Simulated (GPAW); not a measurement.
A run of GPAW 26.7.0:

Contents of run.py:

```python
import numpy as np
from ase.dft.bandgap import bandgap
from ase.io import read, write
from gpaw import GPAW, PW
from gpaw.spinorbit import soc_eigenstates

atoms = read('SbAs.cif')

calc = GPAW(mode=PW(600),
            xc={'name': 'vdW-DF-cx', 'backend': 'libvdwxc'},
            kpts={'size': (6, 6, 6), 'gamma': True},
            occupations={'name': 'fermi-dirac', 'width': 0.05},
            nbands=19,
            convergence={'density': 1e-05, 'energy': 1e-05},
            maxiter=150,
            txt='gpaw.txt')
atoms.calc = calc
energy = atoms.get_potential_energy()
forces = atoms.get_forces()
calc.write('gs.gpw')
write('result.traj', atoms)
print(f'Energy: {energy:.6f} eV')
print('Forces (eV/A):')
print(forces.round(4))
print('Fermi level:', round(calc.get_fermi_level(), 4), 'eV')
print(f'Gap: {bandgap(calc)[0]:.4f} eV, direct: {bandgap(calc, direct=True)[0]:.4f} eV')

path = atoms.cell.bandpath('GLB1,BZGX,QFP1Z,LP', npoints=80, eps=1e-4)
bs_calc = calc.fixed_density(kpts=path, symmetry='off', nbands=31,
                             convergence={'bands': 'CBM+6.0', 'eigenstates': 1e-6}, txt='bands.txt')
bs = bs_calc.band_structure()
bs.write('bs.json')
print(f'Gap on the path: {bandgap(bs_calc)[0]:.4f} eV')

soc = soc_eigenstates(bs_calc, theta=0, phi=0)
np.savetxt('soc_bands.dat', soc.eigenvalues(), fmt='%.4f')
mesh = soc_eigenstates('gs.gpw', theta=0, phi=0)
np.savetxt('soc_mesh.dat', mesh.eigenvalues(), fmt='%.4f')
print('Fermi level with spin-orbit coupling:', round(mesh.fermi_level, 4), 'eV')
```

SbAs.cif

```cif
data_SbAs
_cell_length_a 4.39571482
_cell_length_b 4.39571482
_cell_length_c 4.39571482
_cell_angle_alpha 55.08815420
_cell_angle_beta 55.08815420
_cell_angle_gamma 55.08815420
_space_group_name_H-M_alt 'P1'
_space_group_name_Hall 'P 1'
_space_group_IT_number 1
loop_
_space_group_symop_operation_xyz
'x,y,z'
loop_
_atom_site_label
_atom_site_type_symbol
_atom_site_symmetry_multiplicity
_atom_site_Wyckoff_symbol
_atom_site_fract_x
_atom_site_fract_y
_atom_site_fract_z
_atom_site_occupancy
Sb1 Sb 1 a 0.7709015900 0.7709015900 0.7709015900 1
As1 As 1 a 0.2291004100 0.2291004100 0.2291004100 1
```

Potentials or basis: GPAW PAW data sets (gpaw-data 1.2.1), pw.

Run with:

```sh
$ OMP_NUM_THREADS=1 python run.py
```

Hardware: 1 thread of Arm Neoverse V1 (shared host).

Q: How long does it take, and how much memory?

A: Wall time 59 s on 1 thread of Arm Neoverse V1, on a shared host, peak memory 0.34 GiB. Counts: scf iterations 15, plane waves 1809, bands 19, k points 32.
